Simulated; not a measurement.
Run record: VIr

We look at VIr: the coordinates of a database entry, unrelaxed (space group Cmmm), with 4 atoms per cell. Forces or pressure are large there, so the entry is far from the computed equilibrium and may be faulty or of a sample under other conditions. Source: COD entry 2310206; the sample's temperature and pressure aren't taken into account, and it need not be the stable phase.

Theory: DFT, PBE, PAW, plane waves, scalar-relativistic in a development build ahead of 0.2.0.

Input:

```yaml
crystal:
  lattice:
    - [2.8955, -3.378, 0.0]
    - [2.8955, 3.378, 0.0]
    - [0.0, 0.0, 2.796]
  atoms:
    - { symbol: Ir, position: [0.78, 0.22, 0.5], spin: 1.0, spin_axis: [0.0, 0.0, 1.0] }
    - { symbol: Ir, position: [0.22, 0.78, 0.5], spin: 1.0, spin_axis: [0.0, 0.0, 1.0] }
    - { symbol: V, position: [0.28, 0.28, 0.0], spin: 2.0, spin_axis: [0.0, 0.0, -2.0] }
    - { symbol: V, position: [0.72, 0.72, 0.0], spin: 2.0, spin_axis: [0.0, 0.0, -2.0] }
hamiltonian:
  xc: pbe
  pseudopotentials: { kind: paw }
  noncollinear_xc: multicollinear
basis:
  ecutwfc: 420
kpoints:
  mp_grid: { grid: [4, 4, 7] }
scf:
  occupations: { method: fermi_dirac, width: 0.1 }
  lower_state_search: "off"
  max_iter: 150
output:
  forces: true
  stress: true
magnetization:
  noncollinear: true
```

Launched as:
```sh
dft run input.yaml --threads 4 --pin off --max-ram 9216MiB --backend cpu --events-out ev --progress --plain --runs-dir out
```

What the program printed (shortened):

```
Pseudopotentials: kind: paw
Pseudopotential: Ir, paw, valence charge 17, recommended cutoff 420 eV (normal), Ir.paw
Pseudopotential: V, paw, valence charge 13, recommended cutoff 420 eV (normal), V.paw
Functional definition: PBE
Crystal: 4 atoms, lattice volume = 54.695 Å³
Basis set: ecut = 420 eV, 1059 PW (Γ), exchange–correlation on 60×60×40 points (8 copies of the dense FFT grid, shifted against one another)
Bands: 72, of which v1, the nominal top of the filled ones, is band 60 counted from 1 (59 counted from 0)
Symmetry: 8 space group operations + 8 with time reversal
Moments: of one size on atoms that these operations exchange, one fixing the others by the rotation that the starting moments gave each, and all in one plane where the starting moments lie in one or along one axis (crystal.symmetry.detect: false holds none)
k-points: 28 of 112
Non-local potential: Ir, projectors of the file, l = 0: 3, l = 1: 2, l = 2: 2, l = 3: 1
Non-local potential: V, projectors of the file, l = 0: 3, l = 1: 2, l = 2: 3, l = 3: 1
Initial density: superposition of atomic densities (chi_scale 0.1, normalization cell)
Starting moments: Σ|m| = 6 μB on 4 of 4 sites
Initial wavefunctions: pseudopotential atomic-orbital guess
Functional: x = pbe(κ = 0.804, μ = 0.2195149727645171), c = pbe(β = 0.06672455060314922)
SCF iter   1: F=—  HF=-29697.407915 eV  |F-HF|=—  |Δ(HF+E_count)|=         —  Δρ=1.42e-1  dr2=2.34e0  dr2_m=2.51e0  ethr=3.10e-3  |M|=1.43e0 ∫|m|=2.71e0 μB  |m|>n=0.0e0 m-floor=0.0e0 τ_xc=0.0e0  β_m=0.30  ⟨swp⟩=4.1  Hψ=5724  notcnv=0
preconditioner: auto → Kerker (q_TF=auto, 2.771 Å⁻¹)  [metal: Δε(μ)=0.029 eV  Ē_g=4.988 eV  σ=0.100 eV  W_gap=0.07  n_scr=18 (ndim 8)  ℏωp=26.6 eV  f_vac=0.000  D(μ)=3.05/eV (n_scr^D=34)]
spin=Noncollinear: Kerker preconditioning applied to the charge; magnetization (m_x, m_y, m_z) channels mix plain (no charge-response kernel on spin).
SCF iter   2: F=—  HF=-29697.242570 eV  |F-HF|=—  |Δ(HF+E_count)|=   1.65e-1  Δρ=1.06e-1  dr2=1.02e0  dr2_m=1.40e0  ethr=3.10e-3  |M|=1.37e0 ∫|m|=2.52e0 μB  |m|>n=0.0e0 m-floor=0.0e0 τ_xc=0.0e0  β_m=0.30  ⟨swp⟩=2.0  Hψ=2650  notcnv=0
SCF iter   3: F=—  HF=-29697.123826 eV  |F-HF|=—  |Δ(HF+E_count)|=   1.19e-1  Δρ=7.89e-2  dr2=7.20e-2  dr2_m=7.80e-1  ethr=1.69e-3  |M|=1.36e0 ∫|m|=2.36e0 μB  |m|>n=0.0e0 m-floor=0.0e0 τ_xc=0.0e0  β_m=0.30  ⟨swp⟩=2.1  Hψ=3078  notcnv=0
SCF iter   4: F=—  HF=-29697.220556 eV  |F-HF|=—  |Δ(HF+E_count)|=   9.67e-2  Δρ=6.39e-2  dr2=2.24e-2  dr2_m=5.12e-1  ethr=1.20e-4  |M|=1.28e0 ∫|m|=2.15e0 μB  |m|>n=0.0e0 m-floor=0.0e0 τ_xc=0.0e0  β_m=0.30  ⟨swp⟩=2.1  Hψ=3284  notcnv=0
SCF iter   5: F=—  HF=-29697.292005 eV  |F-HF|=—  |Δ(HF+E_count)|=   7.14e-2  Δρ=5.21e-2  dr2=1.41e-2  dr2_m=3.41e-1  ethr=3.74e-5  |M|=1.20e0 ∫|m|=1.97e0 μB  |m|>n=0.0e0 m-floor=0.0e0 τ_xc=0.0e0  β_m=0.30  ⟨swp⟩=2.1  Hψ=3921  notcnv=0
SCF iter   6: F=—  HF=-29697.336716 eV  |F-HF|=—  |Δ(HF+E_count)|=   4.47e-2  Δρ=4.43e-2  dr2=1.08e-3  dr2_m=2.46e-1  ethr=2.36e-5  |M|=1.12e0 ∫|m|=1.78e0 μB  |m|>n=0.0e0 m-floor=0.0e0 τ_xc=0.0e0  β_m=0.30  ⟨swp⟩=2.0  Hψ=2689  notcnv=0
SCF iter   7: F=—  HF=-29697.369051 eV  |F-HF|=—  |Δ(HF+E_count)|=   3.23e-2  Δρ=3.71e-2  dr2=7.25e-4  dr2_m=1.72e-1  ethr=1.80e-6  |M|=1.05e0 ∫|m|=1.63e0 μB  |m|>n=0.0e0 m-floor=0.0e0 τ_xc=0.0e0  β_m=0.30  ⟨swp⟩=2.1  Hψ=3841  notcnv=0
SCF iter   8: F=—  HF=-29697.392839 eV  |F-HF|=—  |Δ(HF+E_count)|=   2.38e-2  Δρ=3.13e-2  dr2=2.38e-4  dr2_m=1.23e-1  ethr=1.21e-6  |M|=9.98e-1 ∫|m|=1.50e0 μB  |m|>n=0.0e0 m-floor=0.0e0 τ_xc=0.0e0  β_m=0.30  ⟨swp⟩=2.0  Hψ=3934  notcnv=0
SCF iter   9: F=—  HF=-29697.409938 eV  |F-HF|=—  |Δ(HF+E_count)|=   1.71e-2  Δρ=2.68e-2  dr2=7.21e-4  dr2_m=9.02e-2  ethr=3.96e-7  |M|=9.43e-1 ∫|m|=1.39e0 μB  |m|>n=0.0e0 m-floor=0.0e0 τ_xc=0.0e0  β_m=0.30  ⟨swp⟩=2.5  Hψ=3935  notcnv=0
Mixer restart at iter 9: flushing history
spin-set hold released at iteration 9 (site moments contracting): the magnetisation degrees of freedom join the quasi-Newton model from the next iteration; the mixer history was flushed
SCF iter  10: F=—  HF=-29697.422768 eV  |F-HF|=—  |Δ(HF+E_count)|=   1.28e-2  Δρ=2.29e-2  dr2=4.08e-4  dr2_m=6.57e-2  ethr=3.96e-7  |M|=8.97e-1 ∫|m|=1.29e0 μB  |m|>n=0.0e0 m-floor=0.0e0 τ_xc=0.0e0  β_m=0.39  ⟨swp⟩=2.2  Hψ=3737  notcnv=0
SCF iter  11: F=—  HF=-29697.453750 eV  |F-HF|=—  |Δ(HF+E_count)|=   3.10e-2  Δρ=1.08e-2  dr2=5.23e-3  dr2_m=1.45e-2  ethr=3.96e-7  |M|=7.31e-1 ∫|m|=9.33e-1 μB  |m|>n=0.0e0 m-floor=0.0e0 τ_xc=0.0e0  β_m=0.53  ⟨swp⟩=3.1  Hψ=4915  notcnv=0
SCF iter  12: F=—  HF=-29697.463286 eV  |F-HF|=—  |Δ(HF+E_count)|=   9.54e-3  Δρ=2.48e-3  dr2=1.44e-3  dr2_m=7.70e-4  ethr=3.96e-7  |M|=5.87e-1 ∫|m|=6.51e-1 μB  |m|>n=0.0e0 m-floor=0.0e0 τ_xc=0.0e0  β_m=0.77  ⟨swp⟩=3.1  Hψ=5142  notcnv=0
SCF iter  13: F=—  HF=-29697.464582 eV  |F-HF|=—  |Δ(HF+E_count)|=   1.30e-3  Δρ=1.73e-3  dr2=1.51e-4  dr2_m=3.75e-4  ethr=3.96e-7  |M|=5.47e-1 ∫|m|=5.99e-1 μB  |m|>n=0.0e0 m-floor=0.0e0 τ_xc=0.0e0  β_m=0.88  ⟨swp⟩=2.1  Hψ=3821  notcnv=0
SCF iter  14: F=—  HF=-29697.465677 eV  |F-HF|=—  |Δ(HF+E_count)|=   1.09e-3  Δρ=6.23e-4  dr2=7.55e-6  dr2_m=4.87e-5  ethr=2.51e-7  |M|=4.69e-1 ∫|m|=5.03e-1 μB  |m|>n=0.0e0 m-floor=0.0e0 τ_xc=0.0e0  β_m=0.94  ⟨swp⟩=2.6  Hψ=3794  notcnv=0
SCF iter  15: F=—  HF=-29697.465806 eV  |F-HF|=—  |Δ(HF+E_count)|=   1.29e-4  Δρ=2.11e-4  dr2=3.19e-6  dr2_m=5.57e-6  ethr=1.26e-8  |M|=4.33e-1 ∫|m|=4.65e-1 μB  |m|>n=0.0e0 m-floor=0.0e0 τ_xc=0.0e0  β_m=0.97  ⟨swp⟩=3.0  Hψ=4073  notcnv=0
SCF iter  16: F=—  HF=-29697.465817 eV  |F-HF|=—  |Δ(HF+E_count)|=   1.14e-5  Δρ=8.74e-5  dr2=3.06e-6  dr2_m=9.57e-7  ethr=5.31e-9  |M|=4.29e-1 ∫|m|=4.63e-1 μB  |m|>n=0.0e0 m-floor=0.0e0 τ_xc=0.0e0  β_m=0.99  ⟨swp⟩=2.1  Hψ=3729  notcnv=0
SCF iter  17: F=—  HF=-29697.465819 eV  |F-HF|=—  |Δ(HF+E_count)|=   1.40e-6  Δρ=4.27e-5  dr2=8.49e-8  dr2_m=2.29e-7  ethr=1.67e-10  |M|=4.30e-1 ∫|m|=4.65e-1 μB  |m|>n=0.0e0 m-floor=0.0e0 τ_xc=0.0e0  β_m=0.99  ⟨swp⟩=2.1  Hψ=7510  notcnv=0
iter 18 did not close the SCF: its close was put off for a magnetic moment that had not settled (scf_convergence_deferred on its scf_iter line)
SCF iter  18: F=-29697.465819 eV  HF=-29697.465819 eV  |F-HF|=2.27e-8  |Δ(HF+E_count)|=   6.74e-7  Δρ=1.77e-5  dr2=5.61e-8  dr2_m=3.91e-8  ethr=1.41e-10  |M|=4.30e-1 ∫|m|=4.64e-1 μB  |m|>n=0.0e0 m-floor=0.0e0 τ_xc=0.0e0  β_m=1.00  ⟨swp⟩=4.0  Hψ=6137  notcnv=0
iter 19 did not close the SCF: its close was put off for a magnetic moment that had not settled (scf_convergence_deferred on its scf_iter line)
SCF iter  19: F=-29697.465819 eV  HF=-29697.465819 eV  |F-HF|=4.86e-8  |Δ(HF+E_count)|=   1.16e-7  Δρ=8.64e-6  dr2=5.68e-8  dr2_m=5.94e-9  ethr=9.35e-11  |M|=4.29e-1 ∫|m|=4.63e-1 μB  |m|>n=0.0e0 m-floor=0.0e0 τ_xc=0.0e0  β_m=0.86  ⟨swp⟩=2.0  Hψ=6053  notcnv=0
iter 20 did not close the SCF: its close was put off for a magnetic moment that had not settled (scf_convergence_deferred on its scf_iter line)
SCF iter  20: F=-29697.465819 eV  HF=-29697.465819 eV  |F-HF|=5.60e-10  |Δ(HF+E_count)|=   1.29e-8  Δρ=2.54e-6  dr2=1.42e-9  dr2_m=8.06e-10  ethr=9.35e-11  |M|=4.28e-1 ∫|m|=4.63e-1 μB  |m|>n=0.0e0 m-floor=0.0e0 τ_xc=0.0e0  β_m=0.93  ⟨swp⟩=2.0  Hψ=5788  notcnv=0
SCF iter  21: F=-29697.465819 eV  HF=-29697.465819 eV  |F-HF|=3.46e-10  |Δ(HF+E_count)|=   2.51e-9  Δρ=7.20e-7  dr2=3.78e-10  dr2_m=1.82e-11  ethr=2.37e-12  |M|=4.28e-1 ∫|m|=4.62e-1 μB  |m|>n=0.0e0 m-floor=0.0e0 τ_xc=0.0e0  ⟨swp⟩=1.0  Hψ=5860  notcnv=0
SCF 1 converged in 21 iterations: F = -29697.465819 eV  dr2 = 3.78e-10
  greatest PAW one-centre occupation: 1.000 electrons in one spin orbital (limit 2), on the Ir atom at site 1 (counted from 0), in its partial waves of l = 0
SCF converged after 21 iterations
Stability not checked: this state was not tested for a lower state beside it, because this non-collinear magnet's GGA is evaluated by the locally collinear projection, under which the energy is not smooth in the magnetisation (locally_collinear_gga; see scf.lower_state_search)
Magnetization: |M| = 0.4283 μB,  M = (+0.0000, +0.0000, -0.4283) μB
Absolute magnetization: 0.4636 μB (∫|m|, with the PAW one-centre terms)
Moment direction: held on its axis by an average over the rotations of spin about it
  site 0: m = (+0.0000, +0.0000, +0.0035) μB, |m| = 0.0035 μB  (R = 1.08 Å)
  site 1: m = (+0.0000, +0.0000, +0.0035) μB, |m| = 0.0035 μB  (R = 1.08 Å)
  site 2: m = (+0.0000, +0.0000, -0.1917) μB, |m| = 0.1917 μB  (R = 1.05 Å)
  site 3: m = (+0.0000, +0.0000, -0.1917) μB, |m| = 0.1917 μB  (R = 1.05 Å)
Free energy (F): -29697.465819 eV
Harris-Foulkes:  -29697.465819 eV  (|F-HF|=3.46e-10)
Internal energy: -29697.351251 eV  (E = F + TS)
E sigma→0 (E₀):  -29697.408535 eV
Entropy (-TS):   -0.114569 eV (-28.642 meV/atom)
Fermi energy:    21.700429 eV
--- Per-component energies (eV) ---
  E_band       = -473.226476
  E_kinetic    = 1918.448611
  E_local      = -3942.406789  (includes V_loc(G=0)·N_el)
  E_nonlocal   = 51.846865
  E_hartree    = 1644.466105
  E_xc         = -798.441192
  E_vxc        = -933.101467  (∫ρ·V_xc dr)
  E_paw        = -20670.855546  (= ΣΔE_a)
  E_vpaw       = -856.946434  (= ΣTr[D̂ρ^β])
  E_aug_tail   = 0.000617  (compensation charges beyond the density's cutoff)
  E_ewald      = -7900.409923
  E_smearing   = -0.114569  (= −TS)
  E_closure    = -0.000000  (closes the sum)
  Σ components = -29697.465819   (vs F -29697.465819, Δ=0.00e0)
--- Forces (eV/Å), atoms counted from 1 ---
  atom   1  Ir     0.00000000     0.02946873     0.00000000
  atom   2  Ir     0.00000000    -0.02946873     0.00000000
  atom   3  V      1.11880675     0.00000000     0.00000000
  atom   4  V     -1.11880675     0.00000000     0.00000000
  max |Σ_I F_I| component: 0.00e0 eV/Å
--- Stress (GPa, compression-positive) ---
        2.287570       0.000000       0.000000
        0.000000       6.085388       0.000000
        0.000000       0.000000       4.438414
  P = ⅓ Tr σ = 4.2705 GPa (42.705 kbar)
```

A small moment in a metal is sensitive to the mesh and the smearing. The mesh is too coarse to rank close states of a metal with certainty: differences of some tens of meV/atom may change, at times in sign. The program warns that the starting moments weren't kept.

The run took 24 s on 4 threads of Arm Neoverse V1 (shared host), peak memory 0.58 GiB.
